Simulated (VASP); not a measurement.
# Ge: molecular dynamics at constant enthalpy

Ge, Fd-3m (no. 227), 216 atoms in the cell. PBE, molecular dynamics; PAW potentials Ge (PBE set).

Ensemble: NpH; Starting temperature (K): 908; Forces from: machine-learned force field; Force field trained on: 32 atoms, 2x2x2 mesh.

## Input

INCAR.step1:
```
ML_LMLFF = True         
ML_MODE  = run          
IBRION   = 0              # ionic algorithm
ISYM     = 0            
ML_OUTBLOCK= 10           
TEBEG    = 908          
TEEND    = 908          
MDALGO   = 3            
ISIF     = 3              # what is computed and relaxed
LANGEVIN_GAMMA= 5            
LANGEVIN_GAMMA_L= 5            
PMASS    = 500          
NSW      = 5000           # ionic steps
POTIM    = 3.0            # step
RANDOM_SEED= 781887 0 0    
```

INCAR.step2, as INCAR.step1 but for:
```
- LANGEVIN_GAMMA = 5
- LANGEVIN_GAMMA_L = 5
- NSW = 5000
+ LANGEVIN_GAMMA = 0
+ LANGEVIN_GAMMA_L = 0
+ NSW = 20000
```

KPOINTS:
```
k-points
0
Gamma
  1 1 1
```

POSCAR.step1:
```
Ge
1.0
   16.9734600000      0.0000000000      0.0000000000
    0.0000000000     16.9734600000      0.0000000000
    0.0000000000      0.0000000000     16.9734600000
Ge
216
Direct
    0.0833333333      0.0833333333      0.0833333333
    0.0833333333      0.0833333333      0.4166666667
    0.0833333333      0.0833333333      0.7500000000
    0.0833333333      0.4166666667      0.0833333333
    0.0833333333      0.4166666667      0.4166666667
    0.0833333333      0.4166666667      0.7500000000
    0.0833333333      0.7500000000      0.0833333333
    0.0833333333      0.7500000000      0.4166666667
    0.0833333333      0.7500000000      0.7500000000
    0.4166666667      0.0833333333      0.0833333333
    0.4166666667      0.0833333333      0.4166666667
    0.4166666667      0.0833333333      0.7500000000
    0.4166666667      0.4166666667      0.0833333333
    0.4166666667      0.4166666667      0.4166666667
    0.4166666667      0.4166666667      0.7500000000
    0.4166666667      0.7500000000      0.0833333333
    0.4166666667      0.7500000000      0.4166666667
    0.4166666667      0.7500000000      0.7500000000
    0.7500000000      0.0833333333      0.0833333333
    0.7500000000      0.0833333333      0.4166666667
    0.7500000000      0.0833333333      0.7500000000
    0.7500000000      0.4166666667      0.0833333333
    0.7500000000      0.4166666667      0.4166666667
    0.7500000000      0.4166666667      0.7500000000
    0.7500000000      0.7500000000      0.0833333333
    0.7500000000      0.7500000000      0.4166666667
    0.7500000000      0.7500000000      0.7500000000
    0.1666666667      0.0000000000      0.1666666667
    0.1666666667      0.0000000000      0.5000000000
    0.1666666667      0.0000000000      0.8333333333
    0.1666666667      0.3333333333      0.1666666667
    0.1666666667      0.3333333333      0.5000000000
    0.1666666667      0.3333333333      0.8333333333
    0.1666666667      0.6666666667      0.1666666667
    0.1666666667      0.6666666667      0.5000000000
    0.1666666667      0.6666666667      0.8333333333
    0.5000000000      0.0000000000      0.1666666667
    0.5000000000      0.0000000000      0.5000000000
    0.5000000000      0.0000000000      0.8333333333
    0.5000000000      0.3333333333      0.1666666667
    0.5000000000      0.3333333333      0.5000000000
    0.5000000000      0.3333333333      0.8333333333
    0.5000000000      0.6666666667      0.1666666667
    0.5000000000      0.6666666667      0.5000000000
    0.5000000000      0.6666666667      0.8333333333
    0.8333333333      0.0000000000      0.1666666667
    0.8333333333      0.0000000000      0.5000000000
    0.8333333333      0.0000000000      0.8333333333
    0.8333333333      0.3333333333      0.1666666667
    0.8333333333      0.3333333333      0.5000000000
    0.8333333333      0.3333333333      0.8333333333
    0.8333333333      0.6666666667      0.1666666667
    0.8333333333      0.6666666667      0.5000000000
    0.8333333333      0.6666666667      0.8333333333
    0.0833333333      0.2500000000      0.2500000000
    0.0833333333      0.2500000000      0.5833333333
    0.0833333333      0.2500000000      0.9166666667
    0.0833333333      0.5833333333      0.2500000000
    0.0833333333      0.5833333333      0.5833333333
    0.0833333333      0.5833333333      0.9166666667
    0.0833333333      0.9166666667      0.2500000000
    0.0833333333      0.9166666667      0.5833333333
    0.0833333333      0.9166666667      0.9166666667
    0.4166666667      0.2500000000      0.2500000000
    0.4166666667      0.2500000000      0.5833333333
    0.4166666667      0.2500000000      0.9166666667
    0.4166666667      0.5833333333      0.2500000000
    0.4166666667      0.5833333333      0.5833333333
    0.4166666667      0.5833333333      0.9166666667
[... 95 lines left out ...]
    0.2500000000      0.2500000000      0.7500000000
    0.2500000000      0.5833333333      0.0833333333
    0.2500000000      0.5833333333      0.4166666667
    0.2500000000      0.5833333333      0.7500000000
    0.2500000000      0.9166666667      0.0833333333
    0.2500000000      0.9166666667      0.4166666667
    0.2500000000      0.9166666667      0.7500000000
    0.5833333333      0.2500000000      0.0833333333
    0.5833333333      0.2500000000      0.4166666667
    0.5833333333      0.2500000000      0.7500000000
    0.5833333333      0.5833333333      0.0833333333
    0.5833333333      0.5833333333      0.4166666667
    0.5833333333      0.5833333333      0.7500000000
    0.5833333333      0.9166666667      0.0833333333
    0.5833333333      0.9166666667      0.4166666667
    0.5833333333      0.9166666667      0.7500000000
    0.9166666667      0.2500000000      0.0833333333
    0.9166666667      0.2500000000      0.4166666667
    0.9166666667      0.2500000000      0.7500000000
    0.9166666667      0.5833333333      0.0833333333
    0.9166666667      0.5833333333      0.4166666667
    0.9166666667      0.5833333333      0.7500000000
    0.9166666667      0.9166666667      0.0833333333
    0.9166666667      0.9166666667      0.4166666667
    0.9166666667      0.9166666667      0.7500000000
    0.0000000000      0.1666666667      0.1666666667
    0.0000000000      0.1666666667      0.5000000000
    0.0000000000      0.1666666667      0.8333333333
    0.0000000000      0.5000000000      0.1666666667
    0.0000000000      0.5000000000      0.5000000000
    0.0000000000      0.5000000000      0.8333333333
    0.0000000000      0.8333333333      0.1666666667
    0.0000000000      0.8333333333      0.5000000000
    0.0000000000      0.8333333333      0.8333333333
    0.3333333333      0.1666666667      0.1666666667
    0.3333333333      0.1666666667      0.5000000000
    0.3333333333      0.1666666667      0.8333333333
    0.3333333333      0.5000000000      0.1666666667
    0.3333333333      0.5000000000      0.5000000000
    0.3333333333      0.5000000000      0.8333333333
    0.3333333333      0.8333333333      0.1666666667
    0.3333333333      0.8333333333      0.5000000000
    0.3333333333      0.8333333333      0.8333333333
    0.6666666667      0.1666666667      0.1666666667
    0.6666666667      0.1666666667      0.5000000000
    0.6666666667      0.1666666667      0.8333333333
    0.6666666667      0.5000000000      0.1666666667
    0.6666666667      0.5000000000      0.5000000000
    0.6666666667      0.5000000000      0.8333333333
    0.6666666667      0.8333333333      0.1666666667
    0.6666666667      0.8333333333      0.5000000000
    0.6666666667      0.8333333333      0.8333333333
```

Commands (each step's output is kept before the next begins):
```
cat potpaw_PBE.64/Ge/POTCAR > POTCAR
cp ../ML_FF ML_FF
cp INCAR.step1 INCAR
cp POSCAR.step1 POSCAR
mpirun -np 8 vasp_std > vasp.out
cp CONTCAR POSCAR
cp ../ML_FF ML_FF
cp INCAR.step2 INCAR
mpirun -np 8 vasp_std > vasp.out
```

## Result

- Mean volume (Å³/atom): 24.734
- Mean temperature (K): 949
- Standard error of the mean temperature (K): 0.2
- Spread of the conserved energy (meV/atom): 0.13
- Standard error of the mean volume (Å³/atom): 0.0025
- Mean pressure (GPa): -0.01
- First-shell coordination: Ge-Ge 4.0
- Force error on the training data (eV/Å): 0.056
- Energy error on the training data (eV/atom): 0.0013

Course of the run:

| Time (fs) | Temperature (K) | Potential energy less the first (meV/atom) | Conserved energy less the first (meV/atom) | Volume (Å³/atom) |
|---|---|---|---|---|
| 30 | 853 | 0.0 | 0.00 | 24.742 |
| 4560 | 935 | -10.8 | -0.02 | 24.527 |
| 9090 | 964 | -14.7 | -0.03 | 24.571 |
| 13650 | 967 | -15.0 | -0.03 | 24.445 |
| 18690 | 918 | -8.6 | -0.02 | 24.849 |
| 23220 | 947 | -12.4 | -0.05 | 24.857 |
| 27750 | 975 | -16.1 | -0.04 | 24.565 |
| 32280 | 950 | -12.8 | -0.03 | 24.685 |
| 36810 | 998 | -19.1 | -0.05 | 24.520 |
| 41340 | 921 | -9.0 | -0.03 | 24.696 |
| 46380 | 956 | -13.5 | -0.03 | 24.577 |
| 50940 | 947 | -12.3 | -0.02 | 24.711 |
| 55470 | 930 | -10.2 | -0.04 | 24.666 |
| 60000 | 970 | -15.4 | -0.03 | 24.567 |

REPORT:
```
MDALGO =   3
        LANGEVIN_GAMMA =     0.000
      LANGEVIN_GAMMA_L =     0.000
               SCALING =       0
                 CNEXP =     9.000   14.000
                 PMASS =   500.00000
   LATTICE_CONSTRAINTS =   T T T (X,Y,Z) = 9 degree(s) of freedom
           RANDOM_SEED =            781887                0                0

   original number of atomic DOF:        648
   number of independent constraints:      0
   number of active DOF:                 648

========================================
         MD step No.      10
========================================

   p_b>      0.000     -4.045      4.769      0.724

   t_b>    908.000    849.552   1085.669    852.787

  >Energies
                    E_tot             E_pot             E_kin               EPS                ES
   e_b>   -0.91892503E+03   -0.94306581E+03    0.24140784E+02    0.00000000E+00    0.00000000E+00

           RANDOM_SEED =            781887            13140                0

[... steps left out ...]

========================================
         MD step No.   20000
========================================

   p_b>      0.000     -0.821      5.422      4.601

   t_b>    908.000    965.173   1308.129    969.871

  >Energies
                    E_tot             E_pot             E_kin               EPS                ES
   e_b>   -0.91893180E+03   -0.94638700E+03    0.27455205E+02    0.00000000E+00    0.00000000E+00

           RANDOM_SEED =            781887           280000               26
```

REPORT.step1:
```
MDALGO =   3
        LANGEVIN_GAMMA =     5.000
      LANGEVIN_GAMMA_L =     5.000
               SCALING =       0
                 CNEXP =     9.000   14.000
                 PMASS =   500.00000
   LATTICE_CONSTRAINTS =   T T T (X,Y,Z) = 9 degree(s) of freedom
           RANDOM_SEED =            781887                0                0

   original number of atomic DOF:        648
   number of independent constraints:      0
   number of active DOF:                 648

  Atomic velocities initialized by STEP_tb

  Lattice velocities initialized by STEP_tb

========================================
         MD step No.      10
========================================

   p_b>      0.000     40.287      2.691     42.979

   t_b>    908.000    424.826   5152.733    489.591

  >Energies
                    E_tot             E_pot             E_kin               EPS                ES
   e_b>   -0.94354400E+03   -0.95740341E+03    0.13859410E+02    0.00000000E+00    0.00000000E+00

           RANDOM_SEED =            781887            14454                0

[... steps left out ...]

========================================
         MD step No.    5000
========================================

   p_b>      0.000     -6.092      5.791     -0.300

   t_b>    908.000   1020.560    989.780   1020.139

  >Energies
                    E_tot             E_pot             E_kin               EPS                ES
   e_b>   -0.91913129E+03   -0.94800949E+03    0.28878197E+02    0.00000000E+00    0.00000000E+00

           RANDOM_SEED =            781887           571314                6
```

OSZICAR:
```
10 T=   853. E= -.91892503E+03 F= -.94306581E+03 E0= -.94306581E+03  EK= 0.24141E+02 SP= 0.00E+00 SK= 0.00E+00
     20 T=   943. E= -.91893690E+03 F= -.94563622E+03 E0= -.94563622E+03  EK= 0.26699E+02 SP= 0.00E+00 SK= 0.00E+00
     30 T=   902. E= -.91892917E+03 F= -.94445130E+03 E0= -.94445130E+03  EK= 0.25522E+02 SP= 0.00E+00 SK= 0.00E+00
     40 T=   974. E= -.91893723E+03 F= -.94651830E+03 E0= -.94651830E+03  EK= 0.27581E+02 SP= 0.00E+00 SK= 0.00E+00
     50 T=   933. E= -.91893289E+03 F= -.94533686E+03 E0= -.94533686E+03  EK= 0.26404E+02 SP= 0.00E+00 SK= 0.00E+00
     60 T=   942. E= -.91893226E+03 F= -.94560206E+03 E0= -.94560206E+03  EK= 0.26670E+02 SP= 0.00E+00 SK= 0.00E+00
     70 T=  1045. E= -.91893790E+03 F= -.94852672E+03 E0= -.94852672E+03  EK= 0.29589E+02 SP= 0.00E+00 SK= 0.00E+00
     80 T=   922. E= -.91892982E+03 F= -.94503949E+03 E0= -.94503949E+03  EK= 0.26110E+02 SP= 0.00E+00 SK= 0.00E+00
     90 T=   940. E= -.91893109E+03 F= -.94554682E+03 E0= -.94554682E+03  EK= 0.26616E+02 SP= 0.00E+00 SK= 0.00E+00
    100 T=  1004. E= -.91893691E+03 F= -.94735059E+03 E0= -.94735059E+03  EK= 0.28414E+02 SP= 0.00E+00 SK= 0.00E+00
[... left out ...]
  16920 T=  1033. E= -.91894072E+03 F= -.94819636E+03 E0= -.94819636E+03  EK= 0.29256E+02 SP= 0.00E+00 SK= 0.00E+00
  17440 T=   996. E= -.91893731E+03 F= -.94711850E+03 E0= -.94711850E+03  EK= 0.28181E+02 SP= 0.00E+00 SK= 0.00E+00
  17950 T=  1005. E= -.91893297E+03 F= -.94737414E+03 E0= -.94737414E+03  EK= 0.28441E+02 SP= 0.00E+00 SK= 0.00E+00
  18460 T=   949. E= -.91893408E+03 F= -.94578912E+03 E0= -.94578912E+03  EK= 0.26855E+02 SP= 0.00E+00 SK= 0.00E+00
  18970 T=  1026. E= -.91893968E+03 F= -.94798035E+03 E0= -.94798035E+03  EK= 0.29041E+02 SP= 0.00E+00 SK= 0.00E+00
  19490 T=   970. E= -.91893766E+03 F= -.94639625E+03 E0= -.94639625E+03  EK= 0.27459E+02 SP= 0.00E+00 SK= 0.00E+00
  20000 T=   970. E= -.91893180E+03 F= -.94638700E+03 E0= -.94638700E+03  EK= 0.27455E+02 SP= 0.00E+00 SK= 0.00E+00
```

OSZICAR.step1:
```
10 T=   490. E= -.94354400E+03 F= -.95740341E+03 E0= -.95740341E+03  EK= 0.13859E+02 SP= 0.00E+00 SK= 0.00E+00
     20 T=   706. E= -.94155621E+03 F= -.96152967E+03 E0= -.96152967E+03  EK= 0.19973E+02 SP= 0.00E+00 SK= 0.00E+00
     30 T=   611. E= -.93843939E+03 F= -.95573859E+03 E0= -.95573859E+03  EK= 0.17299E+02 SP= 0.00E+00 SK= 0.00E+00
     40 T=   587. E= -.93617363E+03 F= -.95277635E+03 E0= -.95277635E+03  EK= 0.16603E+02 SP= 0.00E+00 SK= 0.00E+00
     50 T=   617. E= -.93432160E+03 F= -.95177493E+03 E0= -.95177493E+03  EK= 0.17453E+02 SP= 0.00E+00 SK= 0.00E+00
     60 T=   680. E= -.93130162E+03 F= -.95054574E+03 E0= -.95054574E+03  EK= 0.19244E+02 SP= 0.00E+00 SK= 0.00E+00
     70 T=   814. E= -.93012889E+03 F= -.95317863E+03 E0= -.95317863E+03  EK= 0.23050E+02 SP= 0.00E+00 SK= 0.00E+00
     80 T=   817. E= -.92948918E+03 F= -.95261356E+03 E0= -.95261356E+03  EK= 0.23124E+02 SP= 0.00E+00 SK= 0.00E+00
     90 T=   860. E= -.92908425E+03 F= -.95341589E+03 E0= -.95341589E+03  EK= 0.24332E+02 SP= 0.00E+00 SK= 0.00E+00
    100 T=   825. E= -.92740485E+03 F= -.95075521E+03 E0= -.95075521E+03  EK= 0.23350E+02 SP= 0.00E+00 SK= 0.00E+00
[... left out ...]
   4230 T=   939. E= -.92002836E+03 F= -.94661028E+03 E0= -.94661028E+03  EK= 0.26582E+02 SP= 0.00E+00 SK= 0.00E+00
   4360 T=   960. E= -.91933104E+03 F= -.94649539E+03 E0= -.94649539E+03  EK= 0.27164E+02 SP= 0.00E+00 SK= 0.00E+00
   4490 T=   915. E= -.92144666E+03 F= -.94734798E+03 E0= -.94734798E+03  EK= 0.25901E+02 SP= 0.00E+00 SK= 0.00E+00
   4620 T=   878. E= -.92266446E+03 F= -.94750992E+03 E0= -.94750992E+03  EK= 0.24845E+02 SP= 0.00E+00 SK= 0.00E+00
   4740 T=   922. E= -.92066147E+03 F= -.94676468E+03 E0= -.94676468E+03  EK= 0.26103E+02 SP= 0.00E+00 SK= 0.00E+00
   4870 T=   888. E= -.92310860E+03 F= -.94824037E+03 E0= -.94824037E+03  EK= 0.25132E+02 SP= 0.00E+00 SK= 0.00E+00
   5000 T=  1020. E= -.91913129E+03 F= -.94800949E+03 E0= -.94800949E+03  EK= 0.28878E+02 SP= 0.00E+00 SK= 0.00E+00
```

Limits: the forces come from a machine-learned force field (ML_FF) trained on 32 atoms, 2x2x2 mesh in a run that isn't shown, not from a calculation at each step.

VASP 6.6.1 took 231 s on 8 cores (Intel Xeon Platinum 8259CL @ 2.50GHz (Skylake/Cascade Lake)), a shared host.
